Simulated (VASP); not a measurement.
GaAs: single point with PBEsol

Crystal: GaAs.

```
CELL_PARAMETERS angstrom
3.99359 0.00000 0.00000
-1.99680 3.45855 0.00000
0.00000 0.00000 6.58611
ATOMIC_POSITIONS crystal
Ga 0.33333 0.66667 0.99998
Ga 0.66667 0.33333 0.49998
As 0.33333 0.66667 0.37402
As 0.66667 0.33333 0.87402
```

Measurements of this composition are mostly on another form, of space group No. 216.

```json
{
 "Program": "VASP 6.6.1",
 "Task": "single point",
 "Functional": "PBEsol",
 "Potentials or basis": "VASP PAW PBE potentials, release 64 (Ga_d, As)",
 "Cutoff": "520 eV",
 "k mesh": "12 × 12 × 6",
 "Occupations": "gaussian, width 0.1 eV",
 "Spin": "no spin polarisation",
 "Further INCAR settings": "ALGO = Normal; EDIFF = 1e-06; NBANDS = 26"
}
```

```yaml
Pressure: -0.2 GPa
Largest_force: 0.005 eV/Å
Band_gap_on_the_k_mesh: 0.41 eV, direct
```

Forces on the atoms (eV/Å):
```
Ga   0.000  0.000  0.005
Ga   0.000  0.000  0.005
As   0.000  0.000 -0.005
As   0.000  0.000 -0.005
```

Levels at points of the mesh, in eV from the valence-band top:
| k point | band 14 | band 15 | band 16 | band 17 | band 18 | band 19 | band 20 | band 21 | band 22 | band 23 |
| --- | --- | --- | --- | --- | --- | --- | --- | --- | --- | --- |
| (0.00, 0.00, 0.00) | -1.26 | -1.26 | -0.19 | 0.00 | 0.00 | 0.41 | 0.63 | 3.44 | 3.44 | 3.80 |
| (0.50, 0.00, 0.00) | -5.87 | -4.15 | -2.74 | -2.46 | -1.23 | 1.23 | 2.23 | 3.70 | 4.50 | 5.48 |
| (0.00, 0.00, 0.50) | -4.30 | -0.72 | -0.72 | -0.72 | -0.72 | 1.37 | 1.37 | 4.25 | 4.25 | 4.25 |
| (0.50, 0.00, 0.50) | -6.77 | -2.23 | -2.23 | -2.11 | -2.11 | 1.20 | 1.20 | 2.83 | 2.83 | 6.77 |

Run time: 66 s on 1 thread of Intel(R) Xeon(R) 6975P-C (Granite Rapids) (shared host), peak memory 0.29 GiB.

Caveat: the PAW data sets were made with another functional, which shifts forces and pressure a little. As with any semilocal functional, this PBEsol gap is likely too small.
